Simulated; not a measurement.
Take a crystal in which Pb has been replaced by Ge on all its sites, with the cell rescaled by a rough guess (in some cases also distorted within its space group) and nothing relaxed:

```
Ge I
1.0
     4.62982    0.00000    0.00000
    -2.31491    4.00954    0.00000
     0.00000    0.00000    6.68838
Ge I
1 2
Cartesian
  0.0000 0.0000 0.0000
  0.0000 2.6730 2.0659
  2.3149 1.3365 4.6224
```

Computed with DFT PBE, scalar-relativistic, plane waves, PAW.

Cutoff 420 eV; k points 9×9×4 on the computed 3-atom cell (Γ-centred); Gaussian smearing, width 0.02 eV; no spin polarisation.

(1) Will this cell want to expand or contract, and how hard?

(2) Is it a metal on this mesh?

(3) What is its energy against the elements in their standard states?

Spin-orbit coupling is left out, which matters for the bands of heavy elements. An odd mesh misses points on the zone edge, so a gap read on it can be too wide.

## Answers

(1) The pressure is -3.9 GPa (positive in compression), so the cell would contract.

(2) No: the gap is 1.53 eV, the least direct gap 1.53 eV.

(3) -0.046 eV/atom at this unrelaxed geometry, with the elements in the same functional.

Cost: 3 timed runs behind this (inputs of 2 to 4 atoms) took 1.4 to 13 s of wall time each, on one thread (processor not recorded). Among them: PBE single point, 13 s. The program was a development build.
